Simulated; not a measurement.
# CdI$_{2}$: strain and displacement

```
CELL_PARAMETERS angstrom
4.24400 0.00000 0.00000
-2.12200 3.67541 0.00000
0.00000 0.00000 6.85900
ATOMIC_POSITIONS crystal
Cd 0.00000 0.00000 0.00000
I 0.33333 0.66667 0.24920
I 0.66667 0.33333 0.75080
```

Atom numbers follow the list: Cd1, I2, I3.

The cell is COD entry 1539851, as deposited and not checked against the literature; nothing was relaxed. It differs from other determinations.

Spin–orbit coupling is left out, though it moves levels of the heavy atoms by tenths of an eV or more.

All numbers below come from DFT, PBEsol, all-electron PAW with datasets made for the crystal, scalar-relativistic.

Settings: a Γ-centred 8×8×5 k mesh, Fermi–Dirac smearing of 0.03 eV, cutoff 240 eV (chosen by the program for this cell), no spin polarisation.

The unchanged cell is at -0.40 GPa.

x, y and z are the Cartesian axes of the cell as listed; fractional coordinates follow a strain, and an engineering shear is twice the off-diagonal strain component.

Vzz stands for the principal value of largest size of the field-gradient tensor, whatever its axis.

No spin–orbit coupling: at heavy atoms the gradients can be off by tens of per cent for that reason.

With equal xy, yz and zx engineering shear strains of -2 %: energy change +1 meV/atom; stress change (xx, yy, zz, yz, xz, xy) 0.01, 0.02, 0.03, 0.20, 0.21, 0.25 GPa, compression positive; change of the force on I3 (-0.036, -0.034, -0.006) eV/Å; Vzz in 10²¹ V/m²: Cd1 0.10 → -1.38 (η = 0.37), I2 -5.75 → 6.05 (η = 0.97); gap on the k mesh 2.30 → 2.21 eV.

Q: With this change (equal xy, yz and zx engineering shear strains of -1 %), what becomes of the energy and stress and forces and field gradients and gap?

A: Energy change under 1 meV/atom; stress change (xx, yy, zz, yz, xz, xy) 0.00, 0.01, 0.01, 0.10, 0.10, 0.12 GPa, compression positive; change of the force on I3 (-0.017, -0.017, -0.002) eV/Å; Vzz in 10²¹ V/m²: Cd1 0.10 → -0.70 (η = 0.33), I2 -5.75 → -5.80 (η = 0.53); gap on the k mesh 2.30 → 2.25 eV.

Q: With this change (equal xy, yz and zx engineering shear strains of +1 %), what becomes of the energy and stress and forces and field gradients and gap?

A: Energy change under 1 meV/atom; stress change (xx, yy, zz, yz, xz, xy) 0.00, 0.01, 0.01, -0.10, -0.10, -0.12 GPa, compression positive; change of the force on I2 (-0.016, -0.016, 0.002) eV/Å; Vzz in 10²¹ V/m²: Cd1 0.10 → 0.68 (η = 0.57), I2 -5.75 → -5.81 (η = 0.52); gap on the k mesh 2.30 → 2.27 eV.

Q: With this change (equal xy, yz and zx engineering shear strains of +2 %), what becomes of the energy and stress and forces and field gradients and gap?

A: Energy change +1 meV/atom; stress change (xx, yy, zz, yz, xz, xy) 0.01, 0.02, 0.03, -0.20, -0.20, -0.25 GPa, compression positive; change of the force on I2 (-0.032, -0.032, 0.006) eV/Å; Vzz in 10²¹ V/m²: Cd1 0.10 → 1.36 (η = 0.51), I2 -5.75 → 6.01 (η = 1.00); gap on the k mesh 2.30 → 2.24 eV.

Run times: 5 timed runs behind this (inputs of 3 atoms) needed 22 to 38 s of wall time each (median 37 s), on one thread of Arm Neoverse V1 or Arm Neoverse V2. Launch command: `dft run input.yaml --threads 1 --pin off --max-ram 4096MiB --backend cpu --events-out ev --progress --plain --runs-dir out`. The hosts were shared, so the times are rough. The program was a development build.
